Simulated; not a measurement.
## TiAu: equation of state with PBE0

TiAu:

```
Au Ti
1.0
     3.25400    0.00000    0.00000
     0.00000    3.25400    0.00000
     0.00000    0.00000    3.25400
Au Ti
1 1
Direct
  0.00000 0.00000 0.00000
  0.50000 0.50000 0.50000
```

Measurements of this composition are mostly on another form, of space group No. 51.

- Program: an electronic-structure code
- Task: equation of state
- Functional: PBE0
- Potentials or basis: built-in PAW
- Cutoff: 420 eV
- Density cutoff: 1680 eV
- k mesh: 4 × 4 × 4
- Occupations: fermi-dirac, width 0.05 eV
- Spin: no spin polarisation

* Equilibrium volume: 17.12 Å³/atom (rough: see the caveat)
* Bulk modulus: 284 GPa (rough)

Energy against volume, from the lowest point:
| volume (Å³/atom) | energy (meV/atom) |
| --- | --- |
| 16.194 | 57.64 |
| 16.538 | 47.33 |
| 16.883 | 0.00 |
| 17.228 | 2.17 |
| 17.572 | 27.73 |
| 17.917 | 40.93 |
| 18.261 | 59.23 |

All runs of the series together: 52 s on 2 threads of AMD EPYC 9R45 96-Core Processor (Zen 5) (shared host).

Caveat: the k mesh is coarse (spacing up to 0.48 Å⁻¹), so the values aren't converged, least of all with exact exchange; the fit is doubtful: noisy points or a state that changes with volume; the PAW data sets were made with another functional, which shifts forces and pressure a little. The run has no spin-orbit coupling, so splittings on Au are missing.
